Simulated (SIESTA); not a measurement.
Crystal: LaS.

```
CELL_PARAMETERS angstrom
0.00000 2.92700 2.92700
2.92700 0.00000 2.92700
2.92700 2.92700 0.00000
ATOMIC_POSITIONS crystal
La 0.00000 0.00000 0.00000
S 0.50000 0.50000 0.50000
```

* Program: SIESTA 5.4.2
* Task: single point
* Functional: PBE
* Potentials or basis: PseudoDojo 0.4 standard (PBE files)
* Basis: DZP (energy shift 0.003 Ry; two zetas on semicore shells)
* Grid cutoff: 800 Ry
* Energy shift: 0.003 Ry
* k mesh: 8 × 8 × 8
* Occupations: fermi-dirac, width 0.05 eV
* Spin: no spin polarisation

On this cell: pressure 4.7 GPa; largest force zero by symmetry; band gap on the k mesh none (metal or under the smearing width).

The same run follows on a disturbed copy (atoms moved at random, drawn with an rms of 0.05 Å):

```
La S
1.0
     0.00000    2.92700    2.92700
     2.92700    0.00000    2.92700
     2.92700    2.92700    0.00000
La S
1 1
Direct
  0.99622 0.01299 0.99032
  0.51666 0.49436 0.49167
```

What changes?

The energy (extrapolated to zero smearing) moves by +12.0 meV/atom; pressure 5.0 GPa; largest force 0.587 eV/Å; band gap on the k mesh none (metal or under the smearing width).

Forces on the atoms (eV/Å):
```
La  -0.364  0.460  0.038
S    0.363 -0.460 -0.037
```

Stress tensor (GPa, compression positive):
```
 5.03  0.10  0.01
 0.10  5.16 -0.01
 0.01 -0.01  4.70
```

Caveats: the basis of atomic orbitals isn't converged, which shifts pressures, moduli and gaps.

Run times: of two timed runs behind this (PBE single point; inputs of 2 atoms), the shorter needed 50 s of wall time and the longer 52 s, on one thread of Arm Neoverse V2. Launch command: `siesta LaS.fdf > LaS.out 2>&1`. The hosts were shared with other jobs, which can slow a run.
